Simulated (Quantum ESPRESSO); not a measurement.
# In3Cu under changes of volume

One of the cells (22.521 Å³/atom); the others are scaled copies at fixed shape and fractional positions:

```
In Cu
1.0
     4.48277    0.00000    0.00000
     0.00000    4.48277    0.00000
     0.00000    0.00000    4.48277
In Cu
3 1
Direct
  0.50000 0.50000 0.00000
  0.50000 0.00000 0.50000
  0.00000 0.50000 0.50000
  0.00000 0.00000 0.00000
```

The cell comes from a database or a generator and needn't be the stable form of this composition.

```yaml
Program: Quantum ESPRESSO 7.5
Functional: r2SCAN
Potentials_or_basis: SG15 PBE 1.2
Cutoff: 1197 eV
Density_cutoff: 4789 eV
k_mesh: 3 × 3 × 3
Occupations: fermi-dirac, width 0.05 eV
Spin: no spin polarisation
```

```tsv
volume (Å³/atom)	energy over the lowest point (meV/atom)	pressure (GPa)
21.169	2.36	1.3
21.620	0.00	0.3
22.070	0.65	-0.7
22.521	?	?
22.971	9.30	-2.4
23.421	16.73	-3.1
23.872	26.02	-3.7
```

Question: What does the run at 22.521 Å³/atom give?

Answer: Energy over the lowest point 3.87 meV/atom; pressure -1.6 GPa.

Worked out: A Birch-Murnaghan fit of order 3 (a polynomial in V^(-2/3)) to the other rows has its minimum at 21.75 Å³/atom with B0 = V·E''(V) = 48 GPa and B' = 5.1. It gives 3.82 meV/atom at 22.521 Å³/atom, against the run's 3.87, and -dE/dV = -1.6 GPa, against -1.6.

Energies are extrapolated to zero smearing.

Caveats: all runs use coarse meshes; the potentials were made for another functional, which shifts forces and pressure.

Timing: 7 timed runs behind this (r2SCAN single point; inputs of 4 atoms) took 2.7 to 3.3 min of wall time each (median 2.8 min), on 2 MPI ranks of Arm Neoverse V2. Launch command: `OMP_NUM_THREADS=1 mpirun -n 2 pw.x -nk 2 -in pw.in > pw.out`. The hosts were shared with other jobs.
